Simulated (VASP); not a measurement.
LaF3:

```
La F
1.0
     4.14986    0.00000    0.00000
    -2.07493    3.59388    0.00000
     0.00000    0.00000    7.32650
La F
2 6
Direct
  0.66667 0.33333 0.75000
  0.33333 0.66667 0.25000
  0.33333 0.66667 0.92003
  0.66667 0.33333 0.42003
  0.00000 0.00000 0.25000
  0.00000 0.00000 0.75000
  0.33333 0.66667 0.57997
  0.66667 0.33333 0.07997
```

Measurements of this composition are mostly on another form, of space group No. 165.

| Quantity | Value |
| --- | --- |
| Program | VASP 6.6.1 |
| Task | relaxation of cell and atoms |
| Functional | LDA |
| Potentials or basis | VASP PAW LDA potentials, release 64 (La, F) |
| Cutoff | 600 eV |
| k mesh | 6 × 6 × 4 |
| Occupations | gaussian, width 0.02 eV |
| Spin | no spin polarisation |

At the start: pressure -6.7 GPa; volume 13.66 Å³/atom.

Q: How do energy, volume and symmetry change on relaxing?

A: Over 8 steps the energy falls by 16.3 meV/atom and the volume is 12.92 Å³/atom (-5.4 %); space group P6_3/mmc (No. 194, to 0.05 Å).

The path:
| step | energy change (eV) | largest force (eV/Å) | pressure (GPa) | volume (Å³) |
| --- | --- | --- | --- | --- |
| 1 | 0.0000 | 0.0146 | -6.72 | 109.27 |
| 2 | -0.0887 | 0.1635 | 4.39 | 100.46 |
| 3 | -0.1286 | 0.0974 | 0.00 | 103.46 |
| 4 | -0.1299 | 0.0466 | -0.01 | 103.41 |
| 5 | -0.1302 | 0.0020 | 0.00 | 103.37 |
| 6 | -0.1302 | 0.0019 | 0.01 | 103.37 |
| 7 | -0.1302 | 0.0031 | 0.01 | 103.38 |
| 8 | -0.1302 | 0.0012 | -0.01 | 103.38 |

Final structure:
```cif
data_structure
_symmetry_space_group_name_H-M 'P 1'
_symmetry_Int_Tables_number 1
_cell_length_a 4.0717
_cell_length_b 4.0717
_cell_length_c 7.2009
_cell_angle_alpha 90.000
_cell_angle_beta 90.000
_cell_angle_gamma 120.000
_cell_volume 103.38
loop_
_atom_site_label
_atom_site_type_symbol
_atom_site_fract_x
_atom_site_fract_y
_atom_site_fract_z
_atom_site_occupancy
La1 La 0.66667 0.33333 0.75000 1
La2 La 0.33333 0.66667 0.25000 1
F1 F 0.33333 0.66667 0.91896 1
F2 F 0.66667 0.33333 0.41896 1
F3 F 0.00000 0.00000 0.25000 1
F4 F 0.00000 0.00000 0.75000 1
F5 F 0.33333 0.66667 0.58104 1
F6 F 0.66667 0.33333 0.08104 1
```

The LDA cell relaxation behind this (8 atoms in its input) took 4.6 min of wall time on one MPI rank of Intel Xeon 6975P-C (Granite Rapids). The command was `mpirun -np 1 vasp_std > vasp.out`. The host was shared with other jobs.
